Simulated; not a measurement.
## What DFT gives for ZrV2

```
V Zr
1.0
     0.00000    3.75124    3.75124
     3.75124    0.00000    3.75124
     3.75124    3.75124    0.00000
V Zr
4 2
Direct
  0.62500 0.62500 0.62500
  0.12500 0.62500 0.62500
  0.62500 0.62500 0.12500
  0.62500 0.12500 0.62500
  0.00000 0.00000 0.00000
  0.25000 0.25000 0.25000
```

Method: PBE, no spin polarisation; PAW, plane waves to 420 eV, 8×8×8 Γ-centred mesh, fermi-dirac occupations (width 0.1 eV), atoms fixed.

Task: How is the charge shared?

Result: Bader charges in e: Zr +0.83, V -0.42. In the mean Zr gives up most and V takes most.

Task: Is it stable against the elements?

Result: 0.07 eV an atom against the elements' usual phases (free molecules for gases, crystals otherwise, with no correction for O₂ or N₂), so at this geometry it isn't bound against them. Relaxing would lower it.

Task: Is the cell too large or too small?

Result: The pressure is -6.8 GPa (compression positive), so with the atoms held at these fractions the cell would first shrink.

Task: What happens at the Fermi level?

Result: It is a metal, with about 15 states/eV a cell as the mean within 0.25 eV of the Fermi level, mostly V d (61 %) and Zr d (24 %).

Task: Describe some of the short contacts.

Result: V–V at 2.65 Å: least valence density 0.28 e/Å³ and ELF 0.25 there. V–Zr at 3.11 Å: least valence density 0.18 e/Å³ and ELF 0.27 there. Zr–Zr at 3.25 Å: least valence density 0.15 e/Å³ and ELF 0.18 there. Both are smooth PAW fields, read partly inside the augmentation spheres.

Origin: a database entry at a rescaled volume. Caveats: no spin polarisation, so a magnetic state may lie lower.

Cost: the run behind this (6 atoms in its input) took 33 s of wall time on one thread (processor not recorded). The program was a development build.
